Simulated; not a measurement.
## AlPt₃: what symmetry allows forces and stress to be

```yaml
crystal:
  lattice:
    - [3.87519, 0.03890, 0.03890]
    - [0.03890, 3.87519, 0.03890]
    - [0.03890, 0.03890, 3.87519]
  atoms:
    - { symbol: Al, position: [0.00045, 0.00045, 0.00045] }
    - { symbol: Pt, position: [0.98554, 0.50479, 0.50922] }
    - { symbol: Pt, position: [0.50479, 0.50922, 0.98554] }
    - { symbol: Pt, position: [0.50922, 0.98554, 0.50479] }
```

These are results of DFT PBE, scalar-relativistic, plane waves, PAW, not measurements.

Cutoff 420 eV; k points 9×9×9 on the computed 4-atom cell (Γ-centred); Gaussian smearing, width 0.10 eV; no spin polarisation.

This distorted cell has space group R3, with 3 operations.

Problem. Without a calculation: in which directions can each atom feel a force?

Solution. A force must be left unchanged by every operation that keeps its atom in place, so it lies in the space that those operations leave fixed. Atoms that the group maps onto each other feel forces of one size.
```csv
atom,site symmetry,operations at the site,equivalent to atom,allowed force (Cartesian)
Al1,3.,3,1,"along (0.58, 0.58, 0.58)"
Pt2,1,1,2,any direction
Pt3,1,1,2,any direction
Pt4,1,1,2,any direction
```

That leaves 4 independent force components of 12, tied by 1 condition that the forces sum to zero, so 3 remain. A relaxation in this cell that keeps the symmetry moves the atoms in these directions alone.

Problem. And the stress tensor?

Solution. It must be invariant under the point group, which leaves 2 independent components: xx = yy, xx = zz, yy = zz, yz = xz, yz = xy, xz = xy.

Problem. Do the computed values obey this?

Solution. Yes. Forces (eV/Å):
```
Al1  0.165  0.165  0.165
Pt2  1.845 -0.960 -1.050
Pt3 -0.960 -1.050  1.845
Pt4 -1.050  1.845 -0.960
```

Stress (GPa, compression positive, xx yy zz yz xz xy): 11.07 11.07 11.07 -3.73 -3.73 -3.73. The program imposes the same operations on density, forces and stress, so this confirms the analysis and is no independent test of the calculation.

Spin–orbit coupling is left out, which can shift energies with elements as heavy as these.

The PBE single point behind this (4 atoms in its input) took 46 s of wall time on one thread (processor not recorded). The command was `dft run input.yaml --threads 1 --pin off --max-ram 1331MiB --backend cpu --events-out ev --progress --plain --runs-dir out`. The program was a development build.
